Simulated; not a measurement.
LaSe:

```
La Se
1.0
     0.00000    3.03000    3.03000
     3.03000    0.00000    3.03000
     3.03000    3.03000    0.00000
La Se
1 1
Direct
  0.00000 0.00000 0.00000
  0.50000 0.50000 0.50000
```

| Property | Result |
| --- | --- |
| Program | unnamed code |
| Task | relaxation of cell and atoms |
| Functional | LDA |
| Potentials or basis | built-in PAW |
| Cutoff | 420 eV (not typed: the program's choice for these potentials) |
| k mesh | 8 × 8 × 8 |
| Occupations | fermi-dirac, width 0.05 eV |
| Spin | no spin polarisation |

At the start: volume 27.82 Å³/atom.

Problem. How do energy, volume and symmetry change on relaxing?

Solution. It ends after 4 steps and the volume is 26.69 Å³/atom (-4.0 %); space group Fm-3m (No. 225, to 0.05 Å).

Step by step:
| step | energy change (eV) | largest force (eV/Å) | volume (Å³) |
| --- | --- | --- | --- |
| 1 | 0.0000 | 0.0000 | 55.64 |
| 2 | -0.0224 | 0.0000 | 53.58 |
| 3 | -0.0225 | 0.0000 | 53.39 |
| 4 | -0.0223 | 0.0000 | 53.39 |

Final structure:
```
La Se
1.0
     0.00000    2.98857    2.98857
     2.98857    0.00000    2.98857
     2.98857    2.98857    0.00000
La Se
1 1
Direct
  0.00000 0.00000 0.00000
  0.50000 0.50000 0.50000
```

Caveat: the plane-wave basis is chosen anew once the cell has moved, so the energies of steps on either side of that aren't comparable; the PAW data sets come from PBE, with cores solved anew for the run's functional, which leaves a small shift of forces and pressure.

Run time: the LDA cell relaxation behind this (2 atoms in its input) took 2.3 s on 2 threads of Intel Xeon 6975P-C (Granite Rapids), with a peak memory of 0.4 GiB. Command: `dft run input.yaml --threads 2 --pin off --max-ram 5632MiB --backend cpu --events-out ev --progress --plain --runs-dir out`. The host was shared, so the time is rough. The program was a development build.
